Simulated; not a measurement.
What strain does to LiC (Immm)

A 4-atom cell of LiC (Immm) from a materials database, relaxed with r2SCAN in a plane-wave code. Space group Immm (No. 71), orthorhombic; a = 3.611 Å, b = 4.822 Å, c = 5.358 Å in the conventional setting, 11.66 Å³ an atom. Li is surrounded by 6 C at 2.20–2.37 Å; C is surrounded by 1 C at 1.25 Å and 6 Li at 2.20–2.37 Å.

The axes x, y and z are those of this cell:
```xyz
4
Lattice="-1.8054 2.4110 2.6789 1.8054 -2.4110 2.6789 1.8054 2.4110 -2.6789" Properties=species:S:1:pos:R:3 pbc="T T T"
Li    0.0000    2.4110    1.2791
Li    1.8054    0.0000    1.3997
C     0.0000    4.1973    0.0000
C     0.0000    0.6247    0.0000
```

Unstrained: With PBE the valence top lies at W and the conduction bottom at Γ, 3.328 eV higher; the smallest vertical gap, at Γ, is 3.624 eV. r2SCAN gives an indirect gap of 3.755 eV, from W to Γ; the least direct gap is 3.980 eV at Γ. HSE06 gives a direct gap of 4.725 eV at Γ. Meshes: PBE 8×8×8, r2SCAN 8×8×8, HSE06 6×6×6. Strains are changes of length per length. After each strain the atoms were relaxed again with r2SCAN within the symmetry that the strain leaves, so tilts or polar shifts that break it weren't tested; points keep the names that they have in the unstrained zone. No spin polarisation and no zero-point or thermal motion.

Changes of the least gap in eV (an overlap counts as a negative gap):
```
                                                       strain  volume change (%)  space group     PBE  r2SCAN   HSE06  energy rise, r2SCAN (meV/atom)
                                     uniaxial +1.55 % along z               +1.5         Immm  -0.031  -0.032  -0.031                             0.8
epitaxial +5.64 % in the xy plane, free normal strain -1.39 %              +10.0         Immm  +0.323  +0.251  +0.132                            26.6
```

Uniaxial +1.55 % along z, other directions held. HSE06: the gap goes from 4.725 to 4.694 eV (-0.031 eV). Stress change with r2SCAN, compression positive: xx -0.22, yy -0.18, zz -1.34 GPa.

Epitaxial +5.64 % in the xy plane, free normal strain -1.39 %. HSE06: the gap goes from 4.725 to 4.857 eV (+0.132 eV); it turns from direct (Γ) to indirect (Γ–X (0.46) → R). Stress change with r2SCAN, compression positive: xx -4.03, yy -7.82, zz +0.02 GPa.

Where an edge lies off the special points, it is a point of the mesh or the k point where a search put PBE's edge or least direct gap, reused for the other functionals, whose own edges may lie a little apart.

The meshes of the hybrids are coarse, so their gaps aren't converged to the digits shown.

Time and hardware: 12 timed runs behind this (inputs of 4 atoms) needed 1.6 s to 1.9 min of wall time each (median 5.3 s), on 2 to 4 threads of AMD EPYC 7R13 (Zen 3) or Arm Neoverse N1, plus one NVIDIA H100 GPU for one of the runs. For example: PBE band structure, 1.6 s on 2 threads; PBE single point (2 runs), 2 to 2.1 s each on 4 threads; r2SCAN single point (3 runs), 3.1 to 4.9 s each on 2 to 4 threads; PBE relaxation, 5.7 s on 2 threads; r2SCAN relaxation, 9.5 s on 2 threads; HSE06 single point (3 runs), 69 s to 1.9 min each on 2 to 4 threads, plus one NVIDIA H100 GPU for one of the runs. This isn't a like-for-like benchmark. The hosts were shared, and the program was a development build.
